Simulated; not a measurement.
# MoSe2: response to strain

Aim: deform MoSe2 (equal xx and yy strain of -2 %) and compute stress, forces and field gradients with LAPW, PAW and all-electron datasets made for the crystal.

Method: DFT PBE, scalar-relativistic.

### Step 1. The starting structure

The structure is trigonal, space group R3m (No. 160). Conventional cell: a = 3.292 Å, b = 3.292 Å, c = 19.392 Å, α = 90.00°, β = 90.00°, γ = 120.00°. Mo (site symmetry 3m) has 6 Se at 2.49 Å as nearest neighbours. Around Se (site symmetry 3m) lie 3 Mo at 2.49 Å.

Structure file:

```cif
data_structure
_symmetry_space_group_name_H-M 'P 1'
_symmetry_Int_Tables_number 1
_cell_length_a 6.7376
_cell_length_b 6.7376
_cell_length_c 6.7376
_cell_angle_alpha 28.281
_cell_angle_beta 28.281
_cell_angle_gamma 28.281
_cell_volume 60.67
loop_
_atom_site_label
_atom_site_type_symbol
_atom_site_fract_x
_atom_site_fract_y
_atom_site_fract_z
_atom_site_occupancy
Mo1 Mo 0.66670 0.66670 0.66670 1
Se1 Se 0.25037 0.25037 0.25037 1
Se2 Se 0.41670 0.41670 0.41670 1
```

Atoms are numbered in the order of the input: Mo1, Se2, Se3.

### Step 2. After the deformation

Space group R3m before, R3m after.

### Step 3. Full-potential LAPW

The input, input.yaml:

```yaml
crystal:
  lattice:
    - [1.6130809274, 0.9313127076, 6.464]
    - [-1.6130809274, 0.9313127076, 6.464]
    - [0.0, -1.8626254153, 6.464]
  atoms:
    - { symbol: Mo, position: [0.6667, 0.6667, 0.6667] }
    - { symbol: Se, position: [0.2503666667, 0.2503666667, 0.2503666667] }
    - { symbol: Se, position: [0.4167, 0.4167, 0.4167] }
kpoints:
  mp_grid: { grid: [13, 13, 13] }
  band_path:
    path:
      - [0.0, 0.0, 0.0]
      - [-0.5, -0.5, -0.5]
      - [-0.5, -0.1805054243, -0.8194945757]
      - [-0.1805054243, 0.1805054243, -0.5]
      - [0.0, 0.0, -0.5]
      - [0.0, 0.0, 0.0]
      - [0.0, 0.3402527121, -0.3402527122]
      - [-0.3402527122, 0.0, -0.6597472879]
      - [-0.5, 0.0, -0.5]
    npoints: 5
scf:
  occupations: { method: fermi_dirac, width: 0.08 }
hamiltonian:
  xc: pbe
  pseudopotentials: { kind: all_electron, lapw: { basis_error: 0.001 } }
output:
  forces: true
  stress: true
  eigenvalues: true
```

On the command line:

```console
$ dft run input.yaml --threads 1 --pin off --max-ram 4096MiB --backend cpu --events-out ev --progress --plain --runs-dir out
```

Standard output:

```text
LAPW: plane waves up to 8.930 Å⁻¹, error target 1.0e-3 eV per atom; small_component_spin mean_spin; Se in spheres of 1.217 Å, 24 of its electrons in bands, Dirac shells []; Mo in spheres of 1.245 Å, 32 of its electrons in bands, Dirac shells []
Engine: dft
Pseudopotentials: kind: all_electron
Pseudopotential: Mo, LAPW, valence charge 32, Koelling and Harmon's equation, gaussian nucleus
Pseudopotential: Se, LAPW, valence charge 24, Koelling and Harmon's equation, gaussian nucleus
Functional definition: PBE
  parameter kappa = 0.804
  parameter beta = 0.06672455060314922
  exchange = pbe_x(kappa = kappa, mu = beta*pi^2/3)
  correlation = pbe_c(beta = beta)
Crystal: 3 atoms, lattice volume = 58.265 Å³
Basis set: ecut = 303.8055690050174 eV, 721 PW (Γ), FFT grids on a1−a3, a2−a3, a3, exchange–correlation at level 2
Bands: 48, of which v1, the nominal top of the filled ones, is band 40 counted from 1 (39 counted from 0)
Symmetry: 6 space group operations
Space group: R3m (ITA 160), of the structure as read, at distance tolerance 3.9e-5 Å
k-points: 231 of 2197 (time reversal used)
Non-local potential: Mo, projectors of the file, none
Non-local potential: Se, projectors of the file, none
Initial density: superposition of atomic densities (chi_scale 0.1, normalization cell, long waves kept (reshape's long-wave potential 0.19 eV rms))
Initial wavefunctions: plane waves of lowest kinetic energy (no species holds an atomic orbital)
Functional: x = pbe(κ = 0.804, μ = 0.2195149727645171), c = pbe(β = 0.06672455060314922)
iter 1 solved again at ethr=2.25e-3 eV; its pass at ethr=1.00e-1 eV (dr2=1.80e0 eV) is discarded
SCF iter   1: F=—  HF=-242431.786721 eV  |F-HF|=—  |Δ(HF+E_count)|=         —  Δρ=5.05e-2  dr2=1.80e0  ethr=2.25e-3  ⟨swp⟩=2.0  Hψ=69836  notcnv=0
preconditioner: auto → Resta (q_TF=auto, 2.876 Å⁻¹)  ε∞=4.3  [insulator: Δε(μ)=0.937 eV  Ē_g=11.422 eV  σ=0.080 eV  W_gap=0.99  n_scr=28 (ndim 8)  ℏωp=20.6 eV  f_vac=0.141  D(μ)=0.00/eV (n_scr^D=0)  ε∞_Penn≈4.3]
SCF iter   2: F=—  HF=-242431.336462 eV  |F-HF|=—  |Δ(HF+E_count)|=   4.50e-1  Δρ=2.66e-2  dr2=2.07e0  ethr=2.25e-3  ⟨swp⟩=2.4  Hψ=34508  notcnv=0
SCF iter   3: F=—  HF=-242431.040982 eV  |F-HF|=—  |Δ(HF+E_count)|=   2.95e-1  Δρ=1.70e-2  dr2=2.55e-1  ethr=2.25e-3  ⟨swp⟩=2.0  Hψ=30896  notcnv=0
iter 4 solved again at ethr=1.30e-5 eV; its pass at ethr=3.19e-4 eV (dr2=1.04e-2 eV) is discarded
SCF iter   4: F=—  HF=-242430.975274 eV  |F-HF|=—  |Δ(HF+E_count)|=         —  Δρ=3.03e-3  dr2=1.04e-2  ethr=1.30e-5  ⟨swp⟩=2.0  Hψ=57222  notcnv=0
the basis was enlarged: its passes take 271.4 KiB over the memory plan, 1 of 1 planned eigensolver slots
SCF iter   5: F=—  HF=-242430.976735 eV  |F-HF|=—  |Δ(HF+E_count)|=   1.46e-3  Δρ=1.55e-3  dr2=2.57e-3  ethr=1.30e-5  ⟨swp⟩=2.0  Hψ=32817  notcnv=0
SCF iter   6: F=—  HF=-242430.976465 eV  |F-HF|=—  |Δ(HF+E_count)|=   2.70e-4  Δρ=5.73e-4  dr2=3.12e-4  ethr=3.22e-6  ⟨swp⟩=2.0  Hψ=32817  notcnv=0
SCF iter   7: F=—  HF=-242430.976671 eV  |F-HF|=—  |Δ(HF+E_count)|=   2.06e-4  Δρ=2.33e-4  dr2=9.71e-5  ethr=3.90e-7  ⟨swp⟩=3.0  Hψ=33735  notcnv=0
SCF iter   8: F=—  HF=-242430.976684 eV  |F-HF|=—  |Δ(HF+E_count)|=   1.26e-5  Δρ=9.54e-5  dr2=1.12e-5  ethr=1.21e-7  ⟨swp⟩=2.6  Hψ=33032  notcnv=0
SCF iter   9: F=—  HF=-242430.976691 eV  |F-HF|=—  |Δ(HF+E_count)|=   6.75e-6  Δρ=2.09e-5  dr2=4.32e-7  ethr=1.40e-8  ⟨swp⟩=3.0  Hψ=34063  notcnv=0
SCF iter  10: F=—  HF=-242430.976691 eV  |F-HF|=—  |Δ(HF+E_count)|=   5.43e-7  Δρ=8.31e-6  dr2=1.03e-7  ethr=5.40e-10  ⟨swp⟩=3.0  Hψ=34400  notcnv=0
SCF iter  11: F=-242430.976691 eV  HF=-242430.976691 eV  |F-HF|=4.22e-9  |Δ(HF+E_count)|=   2.99e-8  Δρ=3.96e-6  dr2=1.54e-8  ethr=1.28e-10  ⟨swp⟩=3.0  Hψ=33947  notcnv=0
SCF 1 converged in 11 iterations: F = -242430.976691 eV  dr2 = 1.54e-8
NSCF: frozen V_eff on 41 k-points
SCF converged after 11 iterations
Free energy (F): -242430.976691 eV
Harris-Foulkes:  -242430.976691 eV  (|F-HF|=4.22e-9)
Internal energy: -242430.976632 eV  (E = F + TS)
E sigma→0 (E₀):  -242430.976662 eV
Entropy (-TS):   -0.000059 eV (-0.020 meV/atom)
Fermi energy:    14.679775 eV
--- Per-component energies (eV) ---
  E_band       = -8234.393229
  E_kinetic    = 249579.288609
  E_xc         = -8166.432428
  E_electrostatic = -483843.832813  (all electrons and nuclei)
  E_smearing   = -0.000059  (= −TS)
  E_closure    = 0.000000  (closes the sum)
  E_atoms      = -242411.267239  (free atoms, spherical and without spin; not in F)
  Σ components = -242430.976691   (vs F -242430.976691, Δ=0.00e0)
  Basis errors (estimates in eV, not in F): energy 4.3e-4 per atom: plane waves 3.9e-4 (2.2e-4 summed), levels above the bands 6.2e-51, relativity 5.2e-8, radial functions 4.3e-5, core shells 6.7e-10; eigenvalues (radial functions only) 1.1e-6; not estimated: angular momenta, meshes, grids; target (lapw.basis_error) 1.0e-3; muffin-tin radii Se 1.217 Å, Mo 1.245 Å
--- Forces (eV/Å), atoms counted from 1 ---
  atom   1  Mo    -0.00000000    -0.00000000     0.12192452
  atom   2  Se     0.00000000     0.00000000    -1.61024537
  atom   3  Se    -0.00000000    -0.00000000     1.48833782
  max |Σ_I F_I| component: 1.70e-5 eV/Å
--- Stress (GPa, compression-positive) ---
       12.786078      -0.000000      -0.000000
       -0.000000      12.786078      -0.000000
       -0.000000      -0.000000      16.149392
  P = ⅓ Tr σ = 13.9072 GPa (139.072 kbar)
--- Band table (eV; the first three rows and the last of 231) ---
  k-point 0: bands = ["-458.9277", "-361.6514", "-361.6219", "-361.6219", "-203.5216", "-203.5216", "-203.5176", "-203.4960", "-203.4960", "-193.8862", "-193.8850", "-133.3730", "-133.3730", "-133.3721", "-133.3721", "-133.3178", "-133.3156", "-46.8894", "-33.6056", "-33.6056", "-33.6043", "-33.6043", "-33.5663", "-33.5663", "-33.5639", "-33.5639", "-33.5507", "-33.5465", "-21.1166", "-20.8688", "-20.8688", "-0.9809", "0.5330", "7.4726", "11.4228", "11.4228", "12.5319", "12.5319", "13.0544", "13.2796", "16.9039", "16.9039", "17.3896", "17.3896", "19.8573", "22.3720", "22.5863", "25.0781"]
  k-point 1: bands = ["-458.9277", "-361.6514", "-361.6219", "-361.6219", "-203.5216", "-203.5216", "-203.5176", "-203.4960", "-203.4960", "-193.8862", "-193.8850", "-133.3730", "-133.3730", "-133.3721", "-133.3721", "-133.3178", "-133.3156", "-46.8876", "-33.6056", "-33.6053", "-33.6043", "-33.6040", "-33.5664", "-33.5664", "-33.5640", "-33.5639", "-33.5505", "-33.5463", "-21.1120", "-20.8889", "-20.8732", "-0.8882", "0.5724", "7.5842", "11.2053", "11.5169", "12.1022", "12.3819", "13.0560", "13.5317", "16.7083", "16.9210", "17.0390", "17.2535", "20.3663", "22.4636", "23.0998", "24.8630"]
  k-point 2: bands = ["-458.9277", "-361.6514", "-361.6219", "-361.6219", "-203.5216", "-203.5216", "-203.5176", "-203.4960", "-203.4960", "-193.8862", "-193.8850", "-133.3730", "-133.3730", "-133.3721", "-133.3721", "-133.3178", "-133.3156", "-46.8825", "-33.6055", "-33.6044", "-33.6043", "-33.6031", "-33.5666", "-33.5665", "-33.5644", "-33.5640", "-33.5501", "-33.5459", "-21.0993", "-20.9442", "-20.8856", "-0.6205", "0.6864", "7.8885", "10.6632", "11.3789", "11.7848", "12.0169", "13.0457", "13.5235", "16.1000", "16.6272", "16.9017", "17.3668", "21.2373", "22.7749", "23.5638", "24.5109"]
  k-point 230: bands = ["-458.9277", "-361.6514", "-361.6219", "-361.6219", "-203.5216", "-203.5216", "-203.5176", "-203.4960", "-203.4960", "-193.8862", "-193.8850", "-133.3730", "-133.3730", "-133.3721", "-133.3721", "-133.3178", "-133.3156", "-46.8876", "-33.6056", "-33.6053", "-33.6043", "-33.6039", "-33.5665", "-33.5665", "-33.5639", "-33.5638", "-33.5503", "-33.5465", "-21.1120", "-20.8889", "-20.8732", "-0.6615", "0.2137", "8.5678", "10.7114", "11.1896", "11.5022", "12.4074", "12.5881", "14.1327", "16.7418", "17.0139", "17.0741", "17.1900", "20.6386", "23.5253", "24.0256", "24.3645"]
```

Wall time 3.7 min (1 thread of Intel Xeon Platinum 8488C (Sapphire Rapids), shared host); peak memory 1.2 GiB.

In short: pressure 13.91 GPa; gap 0.97 eV, indirect from T to Γ–S0; largest force 1.610 eV/Å.

### Step 4. PAW on the default files

The input, input.yaml:

```yaml
crystal:
  lattice:
    - [1.6130809274, 0.9313127076, 6.464]
    - [-1.6130809274, 0.9313127076, 6.464]
    - [0.0, -1.8626254153, 6.464]
  atoms:
    - { symbol: Mo, position: [0.6667, 0.6667, 0.6667] }
    - { symbol: Se, position: [0.2503666667, 0.2503666667, 0.2503666667] }
    - { symbol: Se, position: [0.4167, 0.4167, 0.4167] }
kpoints:
  mp_grid: { grid: [13, 13, 13] }
scf:
  occupations: { method: fermi_dirac, width: 0.08 }
hamiltonian:
  xc: pbe
  pseudopotentials: { kind: paw }
output:
  forces: true
  stress: true
  eigenvalues: true
  efg: { contact_densities: true }
  write_density: true
  write_potential: true
  elf: true
  volumetric_format: npy
```

On the command line:

```console
$ dft run input.yaml --threads 1 --pin off --max-ram 4096MiB --backend cpu --events-out ev --progress --plain --runs-dir out
```

Standard output:

```text
basis.fft_grid_basis auto: the FFT boxes are laid along the combinations [[1, -1, 0], [0, 1, 0], [0, -1, 1]] of the cell's own vectors, 3.226, 6.727 and 3.226 Å long. The dense box has 24×45×24 points. Along the cell's own vectors, as sized, it would have 45×45×45, 3.52 times as many. Of the 6 symmetry operations that the crystal satisfies within crystal.symmetry.tolerance (time reversal apart; of a slab, those that keep its plane) the dense box along the cell's own vectors carries 6, and the one as laid loses 4 of those. basis.fft_grid_basis: typed keeps the cell's own vectors: state it where this run's energies or levels are differenced outside the engine with another run's, or held beside a run that keeps those vectors. Those combinations have planes normal to reciprocal vector 3, as the cell's own vectors have. Each planar average written beside output.write_density, output.write_potential has a row for each plane of the box: 24. The volumetric files lie along those combinations, not along the cell's own vectors: a cube or XSF file states them, and fields.json those of NumPy files.
Mo: output.efg is read without spin–orbit coupling, which moves field gradients at and beside such atoms by some per cent and up to a factor of two; PAW files take it under magnetization.noncollinear and magnetization.spin_orbit
[... 1 set-up line as earlier in the session ...]
Pseudopotentials: kind: paw
Pseudopotential: Mo, paw, valence charge 14, recommended cutoff 420 eV (normal)
Pseudopotential: Se, paw, valence charge 16, recommended cutoff 420 eV (normal)
[... 5 set-up lines as earlier in the session ...]
Crystal: 3 atoms, lattice volume = 58.265 Å³
Basis set: ecut = 420 eV, 1191 PW (Γ), FFT grids on a1−a2, a2, −a2+a3, exchange–correlation on 48×90×48 points (8 copies of the dense FFT grid, shifted against one another)
Bands: 28, of which v1, the nominal top of the filled ones, is band 23 counted from 1 (22 counted from 0)
[... 2 set-up lines as earlier in the session ...]
k-points: 231 of 2197 (time reversal used)
Non-local potential: Mo, projectors of the file, l = 0: 3, l = 1: 2, l = 2: 2, l = 3: 1
Non-local potential: Se, projectors of the file, l = 0: 2, l = 1: 2, l = 2: 3, l = 3: 1
PAW form: soft (Blöchl's): semilocal exchange-correlation on the pseudo side does not see the compensation charge
PAW one-centre angular grid: Mo, 590 points (default); XC on 64 Gauss nodes
PAW one-centre angular grid: Se, 590 points (default); XC on 64 Gauss nodes
Initial density: superposition of atomic densities (neutral atoms: chi_scale 0, normalization atom), corrected by the library's trained network
Initial wavefunctions: pseudopotential atomic-orbital guess
[... 1 set-up line as earlier in the session ...]
SCF iter   1: F=—  HF=-15895.970036 eV  |F-HF|=—  |Δ(HF+E_count)|=         —  Δρ=5.09e-3  dr2=3.60e-3  ethr=1.77e-3  ⟨swp⟩=5.7  Hψ=25752  notcnv=0
preconditioner: auto → Resta (q_TF=auto, 2.623 Å⁻¹)  ε∞=6.2  [insulator: Δε(μ)=0.987 eV  Ē_g=9.039 eV  σ=0.080 eV  W_gap=0.99  n_scr=22 (ndim 8)  ℏωp=20.6 eV  f_vac=0.057  D(μ)=0.00/eV (n_scr^D=0)  ε∞_Penn≈6.2]
SCF iter   2: F=—  HF=-15895.974619 eV  |F-HF|=—  |Δ(HF+E_count)|=   4.58e-3  Δρ=2.94e-3  dr2=1.31e-3  ethr=7.82e-6  ⟨swp⟩=2.2  Hψ=10705  notcnv=0
SCF iter   3: F=—  HF=-15895.976814 eV  |F-HF|=—  |Δ(HF+E_count)|=   2.20e-3  Δρ=7.54e-4  dr2=7.07e-4  ethr=2.85e-6  ⟨swp⟩=2.0  Hψ=8517  notcnv=0
SCF iter   4: F=—  HF=-15895.976738 eV  |F-HF|=—  |Δ(HF+E_count)|=   7.61e-5  Δρ=1.44e-4  dr2=9.06e-6  ethr=1.54e-6  ⟨swp⟩=2.6  Hψ=9302  notcnv=0
SCF iter   5: F=—  HF=-15895.976753 eV  |F-HF|=—  |Δ(HF+E_count)|=   1.50e-5  Δρ=5.69e-5  dr2=2.40e-6  ethr=1.97e-8  ⟨swp⟩=2.0  Hψ=8368  notcnv=0
SCF iter   6: F=—  HF=-15895.976756 eV  |F-HF|=—  |Δ(HF+E_count)|=   3.10e-6  Δρ=1.67e-5  dr2=4.68e-7  ethr=5.21e-9  ⟨swp⟩=2.0  Hψ=8548  notcnv=0
SCF iter   7: F=-15895.976756 eV  HF=-15895.976756 eV  |F-HF|=5.28e-8  |Δ(HF+E_count)|=   1.97e-7  Δρ=6.08e-6  dr2=4.65e-8  ethr=2.17e-10  ⟨swp⟩=10.0  Hψ=47875  notcnv=0
SCF 1 converged in 7 iterations: F = -15895.976756 eV  dr2 = 4.65e-8
  Residual-converged pass: ⟨swp⟩=1.0  Hψ=7392  notcnv=0  max |occ|·‖R‖ = 7.1e-9 eV (tolerance 1.0e-8 eV)  dr2=4.65e-8  dr2_onsite=5.95e-8  max |Δocc| = 1.5e-12
SCF converged after 7 iterations
Free energy (F): -15895.976756 eV
Harris-Foulkes:  -15895.976756 eV  (|F-HF|=5.28e-8)
Internal energy: -15895.976697 eV  (E = F + TS)
E sigma→0 (E₀):  -15895.976727 eV
Entropy (-TS):   -0.000059 eV (-0.020 meV/atom)
Fermi energy:    13.557024 eV
--- Per-component energies (eV) ---
  E_band       = -787.276611
  E_kinetic    = 686.025461
  E_local      = -6023.803480  (includes V_loc(G=0)·N_el)
  E_nonlocal   = -1047.891026
  E_hartree    = 2867.265242
  E_xc         = -395.413557
  E_vxc        = -430.111714  (∫ρ·V_xc dr)
  E_paw        = -7024.026158  (= ΣΔE_a)
  E_vpaw       = 293.979973  (= ΣTr[D̂ρ^β])
  E_aug_tail   = -0.001169  (compensation charges beyond the density's cutoff)
  E_ewald      = -4958.132012
  E_smearing   = -0.000059  (= −TS)
  E_closure    = 0.000000  (closes the sum)
  Σ components = -15895.976756   (vs F -15895.976756, Δ=0.00e0)
--- Forces (eV/Å), atoms counted from 1 ---
  atom   1  Mo     0.00000000    -0.00000000     0.12166465
  atom   2  Se     0.00000000     0.00000000    -1.61031413
  atom   3  Se    -0.00000000    -0.00000000     1.48852244
  max |Σ_I F_I| component: 1.27e-4 eV/Å
--- Stress (GPa, compression-positive) ---
       12.777775       0.000000      -0.000000
        0.000000      12.777775      -0.000000
       -0.000000      -0.000000      16.146367
  P = ⅓ Tr σ = 13.9006 GPa (139.006 kbar)
--- PAW observables at the nuclei: V_zz in 10²¹ V/m², potentials from the cell's mean, atoms counted from 1 ---
  atom   1  Mo V_zz =    -7.667137   η = 0.0000   by run symmetry: allowed
            electrostatic potential = -6353.673136 V   contact ρ = 595251.730589 e/Å³
  atom   2  Se V_zz =   -11.507954   η = 0.0000   by run symmetry: allowed
            electrostatic potential = -4714.888985 V   contact ρ = 262886.724529 e/Å³
  atom   3  Se V_zz =   -11.655550   η = 0.0000   by run symmetry: allowed
            electrostatic potential = -4714.884175 V   contact ρ = 262886.766668 e/Å³
--- Band table (eV; the first three rows and the last of 231) ---
  k-point 0: bands = ["-48.0118", "-34.7195", "-34.7195", "-34.7173", "-34.7173", "-34.6769", "-34.6769", "-34.6735", "-34.6735", "-34.6599", "-34.6551", "-22.2417", "-21.9923", "-21.9923", "-2.1056", "-0.5907", "6.3508", "10.2987", "10.2987", "11.4086", "11.4086", "11.9314", "12.1582", "15.7809", "15.7809", "16.2654", "16.2654", "18.7337"]
  k-point 1: bands = ["-48.0099", "-34.7195", "-34.7192", "-34.7172", "-34.7169", "-34.6770", "-34.6770", "-34.6737", "-34.6736", "-34.6598", "-34.6549", "-22.2371", "-22.0124", "-21.9967", "-2.0129", "-0.5512", "6.4624", "10.0814", "10.3929", "10.9793", "11.2586", "11.9330", "12.4101", "15.5849", "15.7971", "15.9158", "16.1295", "19.2423"]
  k-point 2: bands = ["-48.0048", "-34.7194", "-34.7183", "-34.7172", "-34.7160", "-34.6772", "-34.6771", "-34.6740", "-34.6737", "-34.6593", "-34.6545", "-22.2242", "-22.0678", "-22.0091", "-1.7450", "-0.4372", "6.7668", "9.5397", "10.2562", "10.6608", "10.8935", "11.9227", "12.4024", "14.9764", "15.5030", "15.7779", "16.2434", "20.1127"]
  k-point 230: bands = ["-48.0099", "-34.7195", "-34.7192", "-34.7172", "-34.7169", "-34.6771", "-34.6770", "-34.6736", "-34.6735", "-34.6596", "-34.6551", "-22.2371", "-22.0124", "-21.9967", "-1.7865", "-0.9096", "7.4465", "9.5888", "10.0657", "10.3781", "11.2840", "11.4649", "13.0108", "15.6186", "15.8898", "15.9505", "16.0665", "19.5146"]
```

It took 31 s on 1 thread of Intel Xeon Platinum 8488C (Sapphire Rapids), shared host; peak memory 0.68 GiB.

Result: pressure 13.90 GPa; gap on the k mesh 0.99 eV (an odd mesh misses the zone boundary); largest force 1.610 eV/Å; Vzz Mo1 -7.67 (η = 0.00), Se2 -11.51 (η = 0.00), Se3 -11.66 (η = 0.00) (10²¹ V/m²).

The fields are shown in the conventional cell of this run's space group, carried over from its grid by interpolation.

Density in a lattice plane of the grid's cell (edges 3.23 and 19.39 Å, at 0.000 of the third edge), which holds Mo and Se.

Values in e/Å³, 12 rows by 6 columns:
```
 0.08  0.16  0.44  0.67  0.44  0.16
 0.02  0.02  0.04  0.06  0.04  0.02
 0.16  0.23  0.44  0.60  0.44  0.23
 6.41  4.45  0.50  0.23  0.50  4.45
 0.16  0.23  0.44  0.60  0.43  0.22
 0.07  0.06  0.04  0.04  0.04  0.06
40.74  5.37  0.45  0.17  0.45  5.37
 0.24  0.27  0.46  0.83  0.47  0.27
41.66  5.67  0.45  0.17  0.45  5.69
 0.08  0.06  0.04  0.04  0.04  0.06
 0.08  0.16  0.44  0.68  0.44  0.16
 0.16  0.21  0.47  0.85  0.47  0.21
```
Columns run along the first of these edges and rows up along the second, over one cell in 6 and 12 even steps from the bottom left corner. Atoms in the plane (fractional): Mo at (0.00, 0.67), Se at (0.00, 0.25), Se at (0.00, 0.42).

ELF in the same plane.

Values, 12 rows by 6 columns:
```
0.06 0.25 0.67 0.77 0.67 0.25
0.01 0.02 0.04 0.06 0.04 0.02
0.19 0.37 0.67 0.71 0.67 0.37
0.29 0.73 0.23 0.31 0.23 0.73
0.19 0.36 0.67 0.71 0.67 0.36
0.30 0.13 0.04 0.05 0.04 0.13
0.11 0.61 0.66 0.19 0.66 0.61
0.21 0.19 0.21 0.39 0.21 0.19
0.09 0.60 0.66 0.19 0.66 0.60
0.33 0.16 0.04 0.06 0.04 0.16
0.06 0.25 0.67 0.77 0.67 0.25
0.42 0.29 0.21 0.30 0.21 0.29
```
Columns run along the first of these edges and rows up along the second, over one cell in 6 and 12 even steps from the bottom left corner. Atoms in the plane (fractional): Mo at (0.00, 0.67), Se at (0.00, 0.25), Se at (0.00, 0.42).

Both are smooth fields of the valence electrons: close to the nuclei they are not physical.

The highest ELF values outside the cores: 0.89 beside Se, off the lines to its neighbours, 0.9 Å from Se; 0.79 on the Se–Mo line, 0.9 Å from Se.

(Continued in part 2 of 2.)
